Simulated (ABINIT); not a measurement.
A run of ABINIT 10.8.3 (patched build):

File run.abi:

```
# Pseudopotentials
pp_dirpath "./"
pseudos "S.GGA_PBE-JTH.xml, Si.GGA_PBE-JTH.xml"

# Structure
acell 11.6831018604 11.6831018604 11.6831018604
rprim
    -0.4499847850     0.7719455019     0.4490142930
     0.4499847850    -0.7719455019     0.4490142930
     0.4499847850     0.7719455019    -0.4490142930
ntypat 2
znucl 16 14
natom 6
typat 1 1 1 1 2 2
xred
     0.3761200000     0.7099600000     0.0935920000
     0.6192410000     0.2956410000     0.9124190000
     0.8799630000     0.7949990000     0.6713190000
     0.1214970000     0.2020640000     0.3201500000
     0.2576500000     0.2513340000     0.0053460000
     0.7561830000     0.7580690000     0.0039030000
chkprim 0
chksymtnons 0
tolsym 1.0e-6

# Plane-wave basis
ecut 544.227725 eV
pawecutdg 40.0
pawxcdev 0

# k points
kptopt 1
ngkpt 7 7 7
nshiftk 1
shiftk 0.0 0.0 0.0

# Exchange and correlation
ixc 11

# Bands and occupations
nband 20
occopt 3
tsmear 0.00183747

# SCF cycle
nstep 100
tolvrs 1.0e-9

# Output
iomode 3
prtwf 0
prteig 0
prtebands 0
enunit 2
prtden 1
prtvha 1
prtvclmb 1
prtpot 1
```

Potentials or basis: JTH PAW PBE v2.0.

Run with:

```console
$ abinit run.abi > log 2>&1
```

Hardware: 1 thread of Arm Neoverse V1 (shared host).

Estimate the wall time of this run.

It took 20 min on 1 thread of Arm Neoverse V1 (shared host), peak memory 0.52 GiB. Counts: scf iterations 24, mpi ranks 1, k points 172, bands 20, plane waves 4270.
